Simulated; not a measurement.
Theory: DFT PBE, scalar-relativistic, plane waves, PAW. Settings: cutoff 420 eV, Γ-centred meshes spaced at most about 0.3 Å⁻¹ (2π included), Gaussian smearing. No spin polarisation.

All energies are static (0 K, no zero-point motion).

Task: Which of these relaxed structures of LaP5 is the lowest in energy?
A.

```
La P
1.0
     5.59563    0.00000    0.00000
     0.00000    9.73905    0.00000
    -2.58168    0.00000    9.49891
La P
4 20
Direct
  0.34954 0.75000 0.50242
  0.40235 0.75000 0.04248
  0.59765 0.25000 0.95752
  0.65046 0.25000 0.49758
  0.98562 0.59709 0.81271
  0.01438 0.09709 0.18729
  0.98562 0.90291 0.81271
  0.42723 0.03465 0.66282
  0.42723 0.46535 0.66282
  0.57277 0.53465 0.33718
  0.05959 0.41826 0.68881
  0.35377 0.45589 0.12974
  0.64623 0.95589 0.87026
  0.01438 0.40291 0.18729
  0.94041 0.91826 0.31119
  0.64623 0.54411 0.87026
  0.95620 0.75000 0.15980
  0.90804 0.75000 0.63829
  0.57277 0.96535 0.33718
  0.04380 0.25000 0.84020
  0.35377 0.04411 0.12974
  0.05959 0.08174 0.68881
  0.94041 0.58174 0.31119
  0.09196 0.25000 0.36171
```

B.

```
La P
1.0
     0.00000    5.31438    5.31438
     5.31438    0.00000    5.31438
     5.31438    5.31438    0.00000
La P
2 10
Direct
  0.50000 0.50000 0.50000
  0.25000 0.25000 0.25000
  0.51974 0.98026 0.98026
  0.98026 0.51974 0.51974
  0.51974 0.98026 0.51974
  0.98026 0.51974 0.98026
  0.51974 0.51974 0.98026
  0.98026 0.98026 0.51974
  0.37626 0.87458 0.87458
  0.87458 0.37626 0.87458
  0.87458 0.87458 0.37626
  0.87458 0.87458 0.87458
```

Result: A. The other, B, lies 282 meV/atom higher. Forms: A P2_1/m; B F-43m. Counting P atoms around La (those within 1.25 times the shortest such distance or 1.15 times the sum of covalent radii; a plus sign parts nearer from farther groups; the shortest distance is added where it is long for a bond; a slash parts the counts of unlike sites): A has La 8+1/8+2; B has La 6/12+12 from 3.8 Å. A holds P–P nets (shortest 2.18 Å); B holds P–P units of three or more atoms (shortest 2.18 Å). Origin: A, reached from a cell as deposited in COD, among other starts; B, invented.

Cells relaxed within their symmetry can be saddle points. Some structure types and database cells were kept out of the candidates from the start, so a known form may be missing.
